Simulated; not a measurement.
**SnS2: relaxed-ion elastic tensor**

All numbers below come from an electronic-structure code, DFT PBE, scalar-relativistic, plane waves, PAW. Cutoff 420 eV, 12×12×2 k-points (Γ-centred), fixed occupations. No spin polarisation.

Relaxed structure:
```
CELL_PARAMETERS angstrom
3.70248 0.00000 0.00000
-1.85124 3.20644 0.00000
0.00000 0.00000 13.97135
ATOMIC_POSITIONS crystal
Sn 0.33333 0.66667 0.62500
Sn 0.66667 0.33333 0.12500
S 0.66667 0.33333 0.73079
S 0.33333 0.66667 0.23079
S 0.00000 0.00000 0.01921
S 0.00000 0.00000 0.51921
```

It was relaxed at this level from a Materials Project cell. Spin–orbit coupling is left out, which matters for heavy elements. No dispersion correction is applied, so modes and constants that involve weak contacts between layers, chains or molecules come out too soft.

Problem. Give the relaxed-ion elastic constants (GPa, Voigt order xx yy zz yz xz xy, on the Cartesian axes of the cell above).

Solution.
```
99.0 24.2  0.9  0.0  0.0  0.0
24.2 99.0  0.9  0.0  0.0  0.0
 0.9  0.9  1.9  0.0  0.0  0.0
 0.0  0.0  0.0  0.4  0.0  0.0
 0.0  0.0  0.0  0.0  0.4  0.0
 0.0  0.0  0.0  0.0  0.0 37.4
```

Problem. Is the crystal stable against homogeneous strain?

Solution. Yes: the least eigenvalue of the tensor is 0.4 GPa.

Problem. And the moduli of a polycrystal (Hill averages)?

Solution. B = 15 GPa, G = 10 GPa, E = 25 GPa, ν = 0.22.

Time and hardware: the PBE elastic-constant run behind this (6 atoms in its input) took 23 min on one thread of Intel Xeon at 2.7 GHz, with a peak memory of 0.88 GiB. Command: `dft run input.yaml --threads 1 --pin off --max-ram 2560MiB --backend cpu --events-out ev --progress --plain --runs-dir out`. The host was shared, and the program was a development build.
